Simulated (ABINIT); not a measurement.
# CuO (Tenorite) (C2/c) in ABINIT: equation of state

How stiff is CuO (Tenorite) in PBE, and what volume does it want? The cell is scaled to several volumes.

Program: ABINIT 10.8.3 (patched build). These are calculated values, not measurements. Logs are shortened: lines on timing, memory, paths and dates and some standing lists are left out, and cuts for length are marked. The log counts tension as positive stress, the text compression.

## Step 1: The crystal as given

The structure is monoclinic, space group C2/c (No. 15). Conventional cell: a = 4.684 Å, b = 3.423 Å, c = 5.129 Å, α = 90.00°, β = 99.54°, γ = 90.00°. Cu (site symmetry -1) is surrounded by 4 O at 1.95 to 1.96 Å. O (site symmetry 2) is surrounded by 4 Cu at 1.95 to 1.96 Å.

## Step 2: Equation of state, PBE

Input file run.abi:

```
# Datasets: one volume each
ndtset 7
scalecart1 3*0.9795861087
scalecart2 3*0.9864848297
scalecart3 3*0.9932883884
scalecart4 3*1.0000000000
scalecart5 3*1.0066227096
scalecart6 3*1.0131594038
scalecart7 3*1.0196128224

# Pseudopotentials
pp_dirpath "./"
pseudos "Cu.GGA_PBE-JTH.xml, O.GGA_PBE-JTH.xml"

# Structure
acell 5.4811209356 5.4811209356 9.692027348
rprim
     0.8073996500    -0.5900049196     0.0000000000
     0.8073996500     0.5900049196     0.0000000000
    -0.1657361228     0.0000000000     0.9861701362
ntypat 2
znucl 29 8
natom 4
typat 1 1 2 2
chkprim 0
chksymtnons 0
tolsym 1.0e-6
xred
     0.5000000000     0.0000000000     0.5000000000
     0.0000000000     0.5000000000     0.0000000000
     0.4184000000     0.5816000000     0.7500000000
     0.5816000000     0.4184000000     0.2500000000

# Plane-wave basis
ecut 26.0
pawecutdg 48.0
pawxcdev 0

# k points
kptopt 1
ngkpt 10 10 5
nshiftk 1
shiftk 0.0 0.0 0.0

# Exchange and correlation
ixc 11

# Bands and occupations
nband 30
occopt 3
tsmear 0.05 eV

# SCF cycle
nstep 100
tolvrs 1.0e-9

# Output
iomode 3
prtwf 0
prtden 0
prteig 0
prtebands 0
enunit 2
```

Potentials or basis: JTH PAW PBE v2.0.

On the command line:

```sh
mpirun --bind-to none -np 4 abinit run.abi > log 2>&1
```

run.abo:

```text
.Version 10.8.3 of ABINIT
 DATASET    1 : space group C2/c (# 15); Bravais mC (1-face-center monocl.)
================================================================================
 Values of the parameters that define the memory need for DATASET  1.
     intxc =       0    ionmov =       0      iscf =      17    lmnmax =      18
     lnmax =       6     mgfft =      45  mpssoang =       3    mqgrid =    3001
     natom =       4  nloc_mem =       2    nspden =       1   nspinor =       1
    nsppol =       1      nsym =       4    n1xccc =       1    ntypat =       2
    occopt =       3   xclevel =       2
       mpw =        1650          nfft =       32805          nkpt =         141
Pmy_natom=         1
 PAW method is used; the additional fine FFT grid is defined by:
   mgfftf=        60    nfftf =     77760
================================================================================
================================================================================
[... 77 lines left out ...]
================================================================================
 Values of the parameters that define the memory need for DATASET  7.
     intxc =       0    ionmov =       0      iscf =      17    lmnmax =      18
     lnmax =       6     mgfft =      48  mpssoang =       3    mqgrid =    3040
     natom =       4  nloc_mem =       2    nspden =       1   nspinor =       1
    nsppol =       1      nsym =       4    n1xccc =       1    ntypat =       2
    occopt =       3   xclevel =       2
       mpw =        1860          nfft =       34992          nkpt =         141
Pmy_natom=         1
 PAW method is used; the additional fine FFT grid is defined by:
   mgfftf=        64    nfftf =     82944
================================================================================
================================================================================

--------------------------------------------------------------------------------
------------- Echo of variables that govern the present computation ------------
--------------------------------------------------------------------------------
 -outvars: echo values of preprocessed input variables --------
            acell      5.4811209356E+00  5.4811209356E+00  9.6920273480E+00 Bohr
              amu      6.35460000E+01  1.59994000E+01
          chkprim           0
      chksymtnons           0
             ecut      2.60000000E+01 Hartree
           enunit           2
                       outvar_i_n : Printing only first  50 k-points.
              ixc          11
           jdtset        1    2    3    4    5    6    7
                       outvar_i_n : Printing only first  50 k-points.
         kptrlatt       10    0    0      0   10    0      0    0    5
          kptrlen1     4.74708768E+01
          kptrlen2     4.78051897E+01
          kptrlen3     4.81348911E+01
          kptrlen4     4.84601367E+01
          kptrlen5     4.87810742E+01
          kptrlen6     4.90978432E+01
          kptrlen7     4.94105768E+01
            natom           4
            nband          30
           ndtset           7
            ngfft1         27      27      45
            ngfft2         27      27      45
[... 113 lines left out ...]

================================================================================

 chkinp: Checking input parameters for consistency, jdtset=   1.

 chkinp: Checking input parameters for consistency, jdtset=   2.
[... 52 lines left out ...]
- pspini: atom type   2  psp file is ./O.GGA_PBE-JTH.xml
 Pseudopotential format is: paw10
 basis_size (lnmax)=  4 (lmn_size=  8), orbitals=   0   0   1   1
 Spheres core radius: rc_sph= 1.41465230
 Shapefunction is SIN type: shapef(r)=[sin(pi*r/rshp)/(pi*r/rshp)]**2
 Radius for shape functions =  1.20231231
 Compensation charge density is not taken into account in XC energy/potential

   4.18034755E+03                                ecore*ucvol(ha*bohr**3)
--------------------------------------------------------------------------------

================================================================================

--- !BeginCycle
iteration_state: {dtset: 1, }
solver: {iscf: 17, nstep: 100, nline: 4, wfoptalg: 10, }
tolerances: {tolvrs: 1.00E-09, }
...
[... 1505 lines left out ...]
-Cartesian components of stress tensor (GPa)         [Pressure= -4.1447E+00 GPa]
- sigma(1 1)=  4.81044255E+00  sigma(3 2)=  0.00000000E+00
- sigma(2 2)=  9.29567686E-01  sigma(3 1)= -8.44490690E-02
- sigma(3 3)=  6.69419478E+00  sigma(2 1)=  0.00000000E+00

== END DATASET(S) ==============================================================
================================================================================

 -outvars: echo values of variables after computation  --------
            acell      5.4811209356E+00  5.4811209356E+00  9.6920273480E+00 Bohr
           etotal1    -4.2814181547E+02
           etotal2    -4.2814497774E+02
           etotal3    -4.2814726622E+02
           etotal4    -4.2814875476E+02
           etotal5    -4.2814953417E+02
           etotal6    -4.2814967906E+02
           etotal7    -4.2814925586E+02
            fcart1    -0.0000000000E+00 -0.0000000000E+00 -0.0000000000E+00
                      -0.0000000000E+00 -0.0000000000E+00 -0.0000000000E+00
                       5.9411235273E-21 -7.3198541694E-04  1.7733940083E-22
                      -5.9411235273E-21  7.3198541694E-04 -1.7733940083E-22
            fcart2    -0.0000000000E+00 -0.0000000000E+00 -0.0000000000E+00
                      -0.0000000000E+00 -0.0000000000E+00 -0.0000000000E+00
                       3.7939386776E-20 -2.2662932729E-03 -3.1471358575E-21
                      -3.7939386776E-20  2.2662932729E-03  3.1471358575E-21
            fcart3    -0.0000000000E+00 -0.0000000000E+00 -0.0000000000E+00
                      -0.0000000000E+00 -0.0000000000E+00 -0.0000000000E+00
[... 66 lines left out ...]
                       1.1709249992E+00  8.5564999938E-01  0.0000000000E+00
                       1.7043294289E+00  2.7928415980E-01  3.7934020433E+00
                       2.1293431419E+00 -2.7928415980E-01  1.2644673478E+00
           xangst5     7.5085124004E-01 -8.6131672085E-01  2.5456830956E+00
                       1.1786796955E+00  8.6131672085E-01  0.0000000000E+00
                       1.7156167078E+00  2.8113377768E-01  3.8185246435E+00
                       2.1434451632E+00 -2.8113377768E-01  1.2728415478E+00
           xangst6     7.5572703401E-01 -8.6690984323E-01  2.5622139684E+00
                       1.1863336741E+00  8.6690984323E-01  0.0000000000E+00
                       1.7267573881E+00  2.8295937283E-01  3.8433209526E+00
                       2.1573640282E+00 -2.8295937283E-01  1.2811069842E+00
           xangst7     7.6054071178E-01 -8.7243171086E-01  2.5785342426E+00
                       1.1938901433E+00  8.7243171086E-01  0.0000000000E+00
                       1.7377561393E+00  2.8476171042E-01  3.8678013639E+00
                       2.1711055708E+00 -2.8476171042E-01  1.2892671213E+00
             xred      5.0000000000E-01  3.0557075145E-17  5.0000000000E-01
                       3.0108074615E-17  5.0000000000E-01  0.0000000000E+00
                       4.1840000000E-01  5.8160000000E-01  7.5000000000E-01
                       5.8160000000E-01  4.1840000000E-01  2.5000000000E-01
 Calculation completed.
```

It took 9.1 min on 4 MPI ranks of Intel Xeon Platinum 8488C (Sapphire Rapids), shared host; peak memory 0.68 GiB.

Results:

```
Equilibrium volume                        : 10.49 Å³/atom
Bulk modulus at fixed shape and positions : 163 GPa
Pressure derivative of the bulk modulus   : 4.6
```

Energy against volume, from the lowest point:
```csv
volume (Å³/atom),energy (meV/atom)
9.527,53.49
9.730,31.98
9.932,16.41
10.135,6.29
10.338,0.99
10.540,0.00
10.743,2.88
```

Caveat: pressures at fixed basis lie under the slope of the energies; the cell was scaled at fixed shape and fractional positions, which overstates the stiffness of a crystal with free parameters, most of all of layers and chains; the run has no spin polarisation.
